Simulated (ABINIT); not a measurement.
Crystal: NbRh.

```
CELL_PARAMETERS angstrom
2.84200 0.00000 0.00000
0.00000 2.84200 0.00000
0.00000 0.00000 3.80900
ATOMIC_POSITIONS crystal
Rh 0.50000 0.50000 0.50000
Nb 0.00000 0.00000 0.00000
```

Base run:

```yaml
Program: ABINIT 10.8.3 (patched build)
Functional: PW91
Potentials_or_basis: JTH PAW PBE v2.0
Cutoff: 517 eV
k_mesh: 9 × 9 × 7
Occupations: fermi-dirac, width 0.05 eV
Spin: no spin polarisation
```

Its results: band gap on the k mesh none (metal or under the smearing width); pressure 7.1 GPa.

Question: After a change of settings the same cell gave: band gap on the k mesh none (metal or under the smearing width); pressure 9.5 GPa. Which change was it?
A. functional from PW91 to RPBE
B. functional from PW91 to revPBE
C. functional from PW91 to PBEsol
D. functional from PW91 to BLYP

Answer: B.

revPBE binds less tightly than PW91, so the same cell stands under more pressure.

Caveats: the PAW data sets were made with another functional, which shifts forces and pressure a little.

Runs at the PBE level aren't shown here.

Timing: 10 timed runs behind this (inputs of 2 atoms) needed 35 s to 2 min of wall time each (median 39 s), on one thread of Arm Neoverse V1. Of these: revPBE single point, 36 s; RPBE single point, 36 s; PW91 single point, 40 s; PBEsol single point, 43 s. This isn't a like-for-like benchmark. The hosts were shared with other jobs.
